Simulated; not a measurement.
# ZnAg, relaxation

The command:

```bash
dft run input.yaml --threads 2 --pin off --max-ram 2560MiB --backend cpu --events-out ev --progress --plain --runs-dir out
```

Input:

```yaml
crystal:
  lattice:
    - [3.175246, 0.0, 0.0]
    - [0.0, 3.175246, 0.0]
    - [0.0, 0.0, 3.175246]
  atoms:
    - { symbol: Ag, position: [0.0, 0.0, 0.0] }
    - { symbol: Zn, position: [0.5, 0.5, 0.5] }
  symmetry: { tolerance: 0.0003 }
kpoints:
  mp_grid: { grid: [11, 11, 11], shift: [0, 0, 0] }
magnetization:
  spin_polarized: false
scf:
  occupations: { method: fermi_dirac }
  lower_state_search: "off"
hamiltonian:
  pseudopotentials: { kind: paw }
  xc: pbe
basis:
  ecutwfc: 420
  fft_grid_basis: typed
relax:
  max_steps: 80
  cell: { p_target: 0.0 }
output:
  forces: true
  stress: true
  eigenvalues: true
  bader: true
  populations: true
  elf: true
  write_potential: true
  volumetric_format: npy
  dos:
    e_range: [-12, 8]
    de: 0.05
    projected: { site_lists: { Ag: [Ag], Zn: [Zn] } }
  write_density: true
checkpoint:
  read: saved_state
```

Origin of the cell: a database entry, scaled a little.

The smearing width isn't typed, so it takes its default of 0.1 eV.

The saved state is a converged single point of the same cell.

Steps («new basis» is an SCF on plane waves selected anew at the same cell):

```json
{"step": "1", "ΔF (meV/atom)": "0.0", "max force component (eV/Å)": "0.000", "P (GPa)": "0.68", "volume (Å³)": "32.01", "SCF iterations": "6", "step was": "accepted"}
{"step": "2", "ΔF (meV/atom)": "-0.2", "max force component (eV/Å)": "0.000", "P (GPa)": "-0.14", "volume (Å³)": "32.30", "SCF iterations": "5", "step was": "accepted"}
{"step": "3", "ΔF (meV/atom)": "-0.2", "max force component (eV/Å)": "0.000", "P (GPa)": "0.00", "volume (Å³)": "32.25", "SCF iterations": "4", "step was": "accepted"}
{"step": "4", "ΔF (meV/atom)": "-0.2", "max force component (eV/Å)": "0.000", "P (GPa)": "0.00", "volume (Å³)": "32.25", "SCF iterations": "6", "step was": "new basis"}
```

Step 1, with forces in eV/Å:

```xyz
2
Lattice="3.175 0.000 0.000 0.000 3.175 0.000 0.000 0.000 3.175" Properties=species:S:1:pos:R:3:forces:R:3 pbc="T T T" step=1
Ag    0.000    0.000    0.000    0.000    0.000    0.000
Zn    1.588    1.588    1.588    0.000    0.000    0.000
```

Step 2, with forces in eV/Å:

```xyz
2
Lattice="3.185 0.000 0.000 0.000 3.185 0.000 0.000 0.000 3.185" Properties=species:S:1:pos:R:3:forces:R:3 pbc="T T T" step=2
Ag    0.000    0.000    0.000    0.000    0.000    0.000
Zn    1.592    1.592    1.592    0.000    0.000    0.000
```

Step 4, with forces in eV/Å:

```xyz
2
Lattice="3.183 0.000 0.000 0.000 3.183 0.000 0.000 0.000 3.183" Properties=species:S:1:pos:R:3:forces:R:3 pbc="T T T" step=4
Ag    0.000    0.000    0.000    0.000    0.000    0.000
Zn    1.592    1.592    1.592    0.000    0.000    0.000
```

```yaml
Free_energy_lowered_by: 0.2 meV/atom
Volume_change: 0.74 %
Final_pressure: 0.00 GPa
Relaxation_steps_listed: 4
Formation_energy_elements_under_the_same_functional_gases_as_molecules_uncorrected: -0.051 eV/atom
```

Caveats: no moments, though an odd count or open d shells may carry them; the relaxation held the start's symmetry, so the end may be a saddle point.

The run took 16 s on 2 threads of Arm Neoverse N1, with other jobs on the host, peak memory 0.34 GiB, from a saved density.
